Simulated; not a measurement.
# Structures of Ta$_{2}$O$_{5}$: which is lowest?

Plane-wave DFT with scalar-relativistic PAW potentials, cutoff 420 eV, Γ-centred meshes chosen by cell and gap, Gaussian smearing with energies taken to zero width. Every cell was relaxed (cell and atoms) in a run of its own, within the symmetry of its start. Functional: PBEsol.

Relaxed structures (starts from databases or built by putting these elements on another compound's sites):
A. Pmmm, 7 atoms in the computed cell, a = 3.670 Å, b = 3.859 Å, c = 6.433 Å; sites (symmetry × multiplicity) Ta mmm × 1 + mmm × 1, O mm2 × 2 + mmm × 1 + mmm × 1 + mmm × 1; start: database
B. P2/m, 7 atoms in the computed cell, a = 3.839 Å, b = 3.860 Å, c = 6.779 Å, β = 106.4°; sites (symmetry × multiplicity) Ta m × 2, O 2/m × 1 + m × 2 + m × 2; start: database

Q: Rank them by energy. Could pressure change the order?

A:
```tsv
structure	group	E − E(lowest) (meV/atom)	V (Å³/atom)	gap on mesh (eV)
B	P2/m	0.0	13.77	2.16
A	Pmmm	322	13.02	0.32
```

B is lowest, 322 meV/atom under A. A is denser by 0.75 Å³/atom, so pressure favours it: ΔE/ΔV, with ΔE in eV and 1 eV/Å³ = 160.2 GPa, gives about 69 GPa for equal enthalpy if both cells were rigid; at such pressures compression changes ΔV much, so this is a scale only. Other structures may lie lower than all of these, and vibrations aren't counted.

Spin-orbit coupling is left out, which matters for the bands of heavy elements.

Timing: one of the runs behind this, the PBEsol cell relaxation (7 atoms in its input), needed 2.4 min of wall time on 4 threads of Intel Xeon at 2.5 GHz (Skylake/Cascade Lake), with a peak memory of 0.6 GiB. Launch command: `dft run input.yaml --threads 4 --pin off --max-ram 12288MiB --backend cpu --events-out ev --progress --plain --runs-dir out`. The host was shared, so the time is rough. The program was a development build.
